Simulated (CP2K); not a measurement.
**AsRu under changes of volume**

One of the cells (15.252 Å³/atom); the others are scaled copies at fixed shape and fractional positions:

```
Ru As
1.0
     5.73150    0.00000    0.00000
     0.00000    3.34278    0.00000
     0.00000    0.00000    6.36869
Ru As
4 4
Direct
  0.00543 0.75000 0.20446
  0.99457 0.25000 0.79554
  0.50543 0.75000 0.29554
  0.49457 0.25000 0.70446
  0.80378 0.75000 0.56990
  0.19622 0.25000 0.43010
  0.30378 0.75000 0.93010
  0.69622 0.25000 0.06990
```

The cell is a database's computed one.

- Program: CP2K 2026.2
- Functional: PBEsol
- Potentials or basis: POTENTIAL_UZH Ru GTH-PBE-q16, As GTH-PBE-q5; TZVP-MOLOPT-PBE-GTH basis
- Density cutoff: 6123 eV
- k mesh: 5 × 8 × 4
- Occupations: fermi-dirac, width 0.05 eV
- Spin: no spin polarisation

```tsv
volume (Å³/atom)	energy over the lowest point (meV/atom)	pressure (GPa)	largest force (eV/Å)
14.337	45.03	16.0	0.529
14.642	20.18	10.3	0.431
14.947	5.54	5.2	0.342
15.252	0.00	0.7	0.261
15.557	2.55	-3.3	0.187
15.862	?	?	?
16.167	28.46	-10.0	0.139
```

**Question.** What does the run at 15.862 Å³/atom give?

**Answer.** Energy over the lowest point 12.31 meV/atom; pressure -6.8 GPa; largest force 0.122 eV/Å.

Worked out: A Birch-Murnaghan fit of order 3 (a polynomial in V^(-2/3)) to the other rows has its minimum at 15.30 Å³/atom with B0 = V·E''(V) = 209 GPa and B' = 4.8 at fixed shape and positions, which overstates the stiffness. It gives 12.30 meV/atom at 15.862 Å³/atom, against the run's 12.31, and -dE/dV = -6.9 GPa, against -6.8.

Energies are extrapolated to zero smearing.

Caveats: the potentials were made for another functional, which shifts forces and pressure; the basis of atomic orbitals isn't converged, which shifts pressures, moduli and gaps.

Cost: 7 timed runs behind this (PBEsol single point; inputs of 8 atoms) took 36 to 47 s of wall time each (median 39 s), on 3 MPI ranks of Arm Neoverse V2. Launch command: `OMP_NUM_THREADS=1 mpirun -n 3 cp2k.psmp -i asru_eos.inp -o asru_eos.out`. The hosts were shared with other jobs.
